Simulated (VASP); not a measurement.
# Settings for AgI: self-consistent run

AgI, F-43m (no. 216), 2 atoms in the cell. LDA; PAW potentials I, Ag (LDA set). VASP 6.6.1.

Wanted: levels at the zone centre within 0.01 eV.

What the run is for: levels.

Caution: the series after EDIFF ran at its loose choice, so their scatter is partly unfinished convergence.

Levels at the zone centre: counted from the valence top at that point.

POSCAR:
```
AgI
1.0
    0.0000000000      3.2365000000      3.2365000000
    3.2365000000      0.0000000000      3.2365000000
    3.2365000000      3.2365000000      0.0000000000
I Ag
1 1
Direct
    0.7500000000      0.7500000000      0.7500000000
    0.0000000000      0.0000000000      0.0000000000
```

The series start from Plane-wave cutoff (eV): 320; k-point mesh: 6 × 6 × 6; Precision mode (PREC): Accurate; Electronic threshold (eV): 1e-6; Bands in all (NBANDS): 19; Electronic algorithm: ALGO=Normal; Placing of the Fermi level (EFERMI): EFERMI=MIDGAP; Use of symmetry (ISYM): defaults. Each series keeps the choices made before it, and each single choice may use up half of a tolerance.

## Plane-wave cutoff (eV)

| Plane-wave cutoff (eV) | Levels at the zone centre, largest deviation (eV) | SCF iterations | Time (s) |
|---|---|---|---|
| 200 | 0.021 | 12 | 4.2 |
| 250 | 0.003 | 11 | 5.0 |
| 290 | 0.008 | 11 | 9.4 |
| 320 | 0.006 | 11 | 11 |
| 380 | 0.001 | 11 | 15 |
| 440 | 0.000 | 12 | 11 |
| 520 | 0.000 | 11 | 13 |
| 650 (reference) | 0.000 | 11 | 22 |

Chosen: 380, the loosest value from which every tighter one stays within half of the tolerance.

The chosen value ran slower here than the next tighter one.

## k-point mesh

| k-point mesh | Levels at the zone centre, largest deviation (eV) | SCF iterations | Time (s) |
|---|---|---|---|
| 2 × 2 × 2 | 0.094 | 12 | 4.7 |
| 3 × 3 × 3 | 0.026 | 12 | 4.8 |
| 4 × 4 × 4 | 0.008 | 12 | 7.3 |
| 5 × 5 × 5 | 0.003 | 11 | 8.2 |
| 6 × 6 × 6 | 0.001 | 11 | 15 |
| 8 × 8 × 8 | 0.000 | 11 | 23 |
| 9 × 9 × 9 | 0.000 | 11 | 28 |
| 12 × 12 × 12 (reference) | 0.000 | 11 | 57 |

Chosen: 5 × 5 × 5.

## Precision mode (PREC)

| Precision mode (PREC) | Levels at the zone centre, largest deviation (eV) | SCF iterations | Time (s) |
|---|---|---|---|
| SingleN | 0.000 | 11 | 4.3 |
| Normal | 0.000 | 11 | 4.3 |
| Accurate (reference) | 0.000 | 11 | 8.2 |

Chosen: SingleN.

## Electronic threshold (eV)

| Electronic threshold (eV) | Levels at the zone centre, largest deviation (eV) | SCF iterations | Time (s) |
|---|---|---|---|
| 0.001 | 0.001 | 9 | 3.3 |
| 0.0001 | 0.001 | 9 | 3.4 |
| 1e-5 | 0.000 | 10 | 3.6 |
| 1e-6 | 0.000 | 11 | 4.3 |
| 1e-7 | 0.000 | 12 | 4.7 |
| 1e-8 (reference) | 0.000 | 13 | 4.5 |

Chosen: 0.001.

## Bands in all (NBANDS)

| Bands in all (NBANDS) | Levels at the zone centre, largest deviation (eV) | SCF iterations | Time (s) |
|---|---|---|---|
| 10 | 0.001 | 9 | 2.7 |
| 11 | 0.001 | 9 | 2.4 |
| 13 | 0.001 | 9 | 2.5 |
| 15 | 0.001 | 9 | 2.9 |
| 19 | 0.000 | 9 | 3.3 |
| 29 (reference) | 0.000 | 9 | 4.6 |

Chosen: 10.

## Electronic algorithm

| Electronic algorithm | Levels at the zone centre, largest deviation (eV) | SCF iterations | Time (s) |
|---|---|---|---|
| ALGO=Normal | 0.000 | 9 | 2.7 |
| ALGO=Fast | 0.001 | 9 | 2.3 |
| ALGO=VeryFast | 0.001 | 16 | 2.8 |
| ALGO=All ISEARCH=1 | 0.001 | 10 | 3.1 |
| ALGO=All ISEARCH=0 | 0.001 | 10 | 3.2 |
| ALGO=Damped TIME=0.4 | 0.003 | 14 | 3.8 |
| ALGO=Damped TIME=0.1 | 0.012 | 20 | 4.0 |

Chosen: ALGO=Normal; no other choice that stays within half of the tolerance saves 30 % of the time.

All of these runs have EDIFF = 0.001, as chosen above, so part of the differences may be unfinished self-consistency or another electronic state.

## Placing of the Fermi level (EFERMI)

| Placing of the Fermi level (EFERMI) | Levels at the zone centre, largest deviation (eV) | SCF iterations | Time (s) |
|---|---|---|---|
| EFERMI=MIDGAP | 0.000 | 9 | 2.7 |
| EFERMI=LEGACY | 0.000 | 9 | 2.6 |

Chosen: EFERMI=MIDGAP.

## Use of symmetry (ISYM)

| Use of symmetry (ISYM) | Levels at the zone centre, largest deviation (eV) | SCF iterations | Time (s) |
|---|---|---|---|
| defaults | 0.000 | 9 | 2.7 |
| ISYM=1 | 0.000 | 9 | 2.4 |
| ISYM=0 | 0.000 | 9 | 8.3 |
| ISYM=-1 | 0.000 | 9 | 17 |

Chosen: defaults.

## All choices together

| Input | Levels at the zone centre, largest deviation (eV) | Time (s) |
|---|---|---|
| the program's defaults (naive) | 0.011 | 1.6 |
| chosen settings | 0.004 | 2.7 |
| reference settings throughout | 0.000 | 196 |

The tolerance is met.

Values of the reference run: Levels at the zone centre: 0, 0, 1.089 eV from the valence top at Gamma.

## The input

INCAR:
```
SYSTEM = AgI
GGA = CA
ISMEAR = 0
SIGMA = 0.03
LWAVE = .FALSE.
LCHARG = .FALSE.
ISIF = 2
PREC = SingleN
LASPH = .TRUE.
LREAL = .FALSE.
ALGO = Normal
EDIFF = 0.001
NELM = 120
GGA_COMPAT = .FALSE.
ENCUT = 380
EFERMI = MIDGAP
NBANDS = 10
```

KPOINTS:
```
Automatic mesh
0
Gamma
  5 5 5
  0 0 0
```

Commands:
```
cat potpaw_LDA.64/I/POTCAR potpaw_LDA.64/Ag/POTCAR > POTCAR
mpirun -np 1 vasp_std > vasp.out
```

The chosen input took VASP 6.6.1 2.7 s on 1 core (Intel Xeon Platinum 8488C (Sapphire Rapids)), a shared host.

## An input that fails: damping step far too long

The electronic loop stops at its limit of 52 steps.

Changes against the starting input:
```
- ALGO = Normal
- NELM = 120
+ ALGO = Damped
+ NELM = 52
+ TIME = 2.0
```
